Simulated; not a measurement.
Input and command of a calculation (plane waves; scalar-relativistic PAW potentials unless the input names others):

```yaml
crystal:
  lattice:
    - [0.0, 5.0167483435, 5.0167483435]
    - [5.0167483435, 0.0, 5.0167483435]
    - [5.0167483435, 5.0167483435, 0.0]
  atoms:
    - { symbol: Zn, position: [0.0, 0.0, 0.0], spin: 2.0 }
    - { symbol: Zn, position: [0.25, 0.25, 0.25] }
    - { symbol: Cr, position: [0.625, 0.625, 0.625], spin: 2.95 }
    - { symbol: Cr, position: [0.125, 0.625, 0.625], spin: 2.95 }
    - { symbol: Cr, position: [0.625, 0.625, 0.125], spin: 2.95 }
    - { symbol: Cr, position: [0.625, 0.125, 0.625], spin: 2.95 }
    - { symbol: S, position: [0.3855049424, 0.3855049424, 0.3855049424] }
    - { symbol: S, position: [0.4065148272, 0.8644950576, 0.8644950576] }
    - { symbol: S, position: [0.3855049424, 0.3855049424, 0.8434851728] }
    - { symbol: S, position: [0.8644950576, 0.4065148272, 0.8644950576] }
    - { symbol: S, position: [0.8434851728, 0.3855049424, 0.3855049424] }
    - { symbol: S, position: [0.8644950576, 0.8644950576, 0.8644950576] }
    - { symbol: S, position: [0.3855049424, 0.8434851728, 0.3855049424] }
    - { symbol: S, position: [0.8644950576, 0.8644950576, 0.4065148272] }
basis:
  ecutwfc: 420
kpoints:
  mp_grid: { grid: [6, 6, 6] }
hamiltonian:
  xc: pbe
scf:
  occupations: { method: gaussian, width: 0.1 }
  max_iter: 75
output:
  forces: true
  eigenvalues: true
  stress: true
```

```bash
dft run input.yaml --threads 4 --pin off --max-ram 10240MiB --backend cpu --events-out ev --progress --plain --runs-dir out
```

Task: What is wrong with this input?

Result: The program refuses it, because of a moment without spin polarisation (magnetization: {"spin_polarized": true} → not typed; crystal.atoms[0].spin: not typed → 2.0). With the sound run's settings it is accepted.

Abridged log:
```
Error: inconsistent input (magnetization.spin_polarized): false but per-atom `spin:`, `per_species`, `initial_magnetization`, `magnetic_field`, or `spin_locking` is set
```